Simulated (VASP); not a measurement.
Runs of VASP 6.6.1 on TaF3. It takes space group Pm-3m (No. 221, cubic). The conventional cell has a = 3.901 Å, b = 3.901 Å, c = 3.901 Å, α = 90.00°, β = 90.00°, γ = 90.00°. Ta (site symmetry m-3m) is surrounded by 6 F at 1.95 Å. F (site symmetry 4/mmm) is surrounded by 2 Ta at 1.95 Å. 

```csv
share of exact exchange,gap on the mesh (eV),pressure (GPa)
0.05,none,(b)
0.1,none,24.5
0.5,none,(a)
0.25,none,(c)
0.2,none,22.8
0.15,none,23.6
0.3,none,21.1
0.4,none,19.5
```

Alike in all rows: task single point; level PBE0(alpha); potentials or basis VASP PAW PBE potentials, release 64 (Ta_pv, F); no spin polarisation; cell as given; k mesh 4 × 4 × 4; cutoff (eV) 520; smearing fermi-dirac 0.05 eV; the mesh is coarse, so values aren't converged.

Question: Estimate the missing entries.

Answer: (a) 17.9; (b) 25.3; (c) 21.9.

Caveats: all runs use coarse meshes; the PAW data sets were made with another functional, which shifts forces and pressure a little.

A k mesh can miss the band edges, and the runs leave out spin-orbit coupling on Ta.

A gap of «none» marks a metal or a gap under the smearing width.

Time and hardware: 8 timed runs behind this (PBE0(alpha) single point; inputs of 4 atoms) needed 7.8 to 13 min of wall time each (median 9.2 min), on one MPI rank of Intel Xeon Platinum 8259CL (Skylake/Cascade Lake). Launch command: `mpirun -np 1 vasp_std > vasp.out`. The hosts were shared with other jobs.
